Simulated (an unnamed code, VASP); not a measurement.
## Two plane-wave programs on GeSe

```
Ge Se
1.0
     0.00000    2.80845    2.80845
     2.80845    0.00000    2.80845
     2.80845    2.80845    0.00000
Ge Se
1 1
Cartesian
  0.0000 0.0000 0.0000
  2.8085 2.8085 2.8085
```

Measurements of this composition are mostly on another form, of space group No. 62.

Alike in both runs: task relaxation of cell and atoms; functional PBE; dispersion D3(BJ); k mesh 12 × 12 × 12; occupations gaussian, width 0.01 eV; no spin polarisation.

```csv
,VASP,unnamed code
version,VASP 6.6.1,unnamed code
potentials or method,"VASP PAW PBE potentials, release 64 (Ge_d, Se)","scalar-relativistic, plane waves, PAW"
plane-wave cutoff (eV),600,420
valence electrons in the cell,20,30
```

The unnamed code gave:

| Quantity | Value |
| --- | --- |
| gap on the k mesh at the Fermi level, each at its own relaxed structure (eV) | 0.19 |
| relaxed volume (Å³/atom) | 21.78 |
| relaxed cell length with the largest relative difference (Å) | 3.949 |
| energy change over the relaxation (meV/atom) | -1 |

Which values does VASP return?

gap on the k mesh at the Fermi level, each at its own relaxed structure (eV): 0.20; relaxed volume (Å³/atom): 21.78; relaxed cell length with the largest relative difference (Å): 3.949; energy change over the relaxation (meV/atom): -1.

The two sets of potentials don't hold the same shells in valence. The unnamed code warned: «relaxed_geometry_near_dispersion_switch».

A k mesh can miss the band edges.

Run times:

|  | VASP | unnamed code |
| --- | --- | --- |
| wall time | not given | 27 s |
| run on | 1 core | 1 thread |
| processor | Intel Xeon Platinum 8559C (Emerald Rapids) | Arm Neoverse N1 |
| launch command | `mpirun -np 1 vasp_std > vasp.out` | `dft run input.yaml --threads 1 --pin off --max-ram 2560MiB --backend cpu --events-out ev --progress --plain --runs-dir out` |

Each run was timed once on a shared host, so it is rough. The unnamed code's time covers its whole relaxation, of 4 steps. The unnamed code was a development build.
